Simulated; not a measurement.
CO2 on a (100) slab of ZnO (P6_3mc (No. 186)), 6 planes, outer planes ZnO (top) and ZnO (bottom), 1 a cell of 34.7 Å², relaxed and still whole (its atoms last):

```xyz
27
Lattice="6.5590 0.0000 0.0000 0.0000 5.2931 0.0000 0.0000 0.0000 27.1019" Properties=species:S:1:pos:R:3 pbc="T T T"
Zn    3.2795    5.2852    8.0000
Zn    0.0000    5.2852    8.0000
O     3.2795    3.2786    8.0000
O     0.0000    3.2786    8.0000
Zn    4.9192    2.6386    8.9467
Zn    1.6397    2.6386    8.9467
O     4.9192    0.6320    8.9467
O     1.6397    0.6320    8.9467
Zn    4.9192    5.2852   10.8401
Zn    1.6397    5.2852   10.8401
O     4.9192    3.2786   10.8401
O     1.6397    3.2786   10.8401
Zn    0.0023    2.6171   11.7147
Zn    3.2772    2.6171   11.7147
O    -0.0006    0.6217   11.7622
O     3.2801    0.6217   11.7622
Zn   -0.0004    5.2715   13.7571
Zn    3.2798    5.2715   13.7571
O     0.0014    3.2721   13.6673
O     3.2780    3.2721   13.6673
Zn    1.6397    2.4549   14.3132
Zn    4.9192    2.4351   14.2543
O     1.6397    0.5934   14.5751
O     4.9192    0.5987   14.5860
O     1.6397    0.4235   17.9554
C     1.6397    1.4535   17.4105
O     1.6397    2.5172   16.9073
```

Level of theory: DFT PBE, scalar-relativistic, plane waves, PAW. Plane waves to 420 eV, a k mesh through Γ of 3×3×1 on the computed 27-atom cell and Gaussian smearing (0.05 eV); no spin polarisation. A dipole correction removes the field between periodic images along c.

It binds with 0.14 eV a molecule against the clean slab and the free molecule (no zero-point or thermal terms); its shortest contact is O–Zn 2.60 Å. Take first-order desorption with no barrier to adsorption, no reaction on the face and an assumed prefactor of 10^13 s⁻¹.

(1) How long does a molecule stay at 573 K?

(2) Where does its peak lie in a desorption experiment heated at 5 K/s?

(3) Is this physisorption or chemisorption?

The clean reference is an ideal cut relaxed in this small cell. Real faces with dangling bonds reconstruct or are passivated, and a lower clean face would weaken the binding, shorten τ and lower T_p.

This functional has no dispersion correction, so weak binding is underestimated.

## Answers

(1) τ = ν⁻¹·exp(E/k_BT) with k_BT = 0.0494 eV: E/k_BT = 2.8, so τ ≈ 2×10^-12 s. At about one hit a site a second (10⁻⁶ mbar) the coverage is near τ × 1 s⁻¹, so a layer needs more than atmospheric pressure.

(2) The peak obeys E/(k_B·T_p²) = (ν/β)·exp(−E/k_BT_p). Solving gives T_p ≈ 56 K (E/k_BT_p = 29.0). An error of 0.1 eV in E moves it by about 40 K, and larger molecules have larger prefactors, which lowers it.

(3) The tightest contact, O–Zn 2.59 Å, is 1.38 times the sum of covalent radii, and deformation and lateral interaction add up to +0.01 eV; about 0.02 e cross the plane between them. This is physisorption.

Cost: 6 runs of about 58 core-minutes in all, on Arm Neoverse V2 (shared hosts).